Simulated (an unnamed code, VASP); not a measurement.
RbH: VASP beside the unnamed code

```
CELL_PARAMETERS angstrom
3.02219 3.02219 0.00000
-3.02219 3.02219 0.00000
0.00000 0.00000 5.77238
ATOMIC_POSITIONS crystal
Rb 0.00000 0.00000 0.00000
Rb 0.50000 0.50000 0.50000
H 0.50000 0.50000 0.00000
H 0.00000 0.00000 0.50000
```

Alike in both runs: task single point; functional PBE; k mesh 6 × 6 × 4; occupations gaussian, width 0.02 eV; no spin polarisation.

|  | VASP | unnamed code |
| --- | --- | --- |
| version | VASP 6.6.1 | unnamed code |
| potentials or method | VASP PAW PBE potentials, release 64 (Rb_sv, H) | scalar-relativistic, plane waves, PAW |
| plane-wave cutoff (eV) | 520 | 420 |
| valence electrons in the cell | 20 | 20 |

|  | VASP | unnamed code | unnamed code less VASP |
| --- | --- | --- | --- |
| gap on the k mesh at the Fermi level (eV) | 2.89 | 2.89 | +0.003 |
| least direct gap on the mesh (eV) | 2.89 | 2.89 | +0.003 |
| pressure (GPa) | 0.7 | 0.7 | +0.01 |
| largest component of the traceless stress (GPa) | 0.79 | 0.78 | -0.008 |

With one functional, cell and mesh, what is left measures potentials, basis and numerics.

A k mesh can miss the band edges.

Cost of the runs:

|  | VASP | unnamed code |
| --- | --- | --- |
| wall time | not given | 11 s |
| run on | 1 core | 1 thread |
| processor | Intel Xeon Platinum 8259CL (Skylake/Cascade Lake) | not recorded |
| launch command | `mpirun -np 1 vasp_std > vasp.out` | `dft run input.yaml --threads 1 --pin off --max-ram 1331MiB --backend cpu --events-out ev --progress --plain --runs-dir out` |

Each run was timed once on a shared host, so it is rough. A run may also have computed things that aren't shown. The unnamed code was a development build. These times show the scale of the cost.
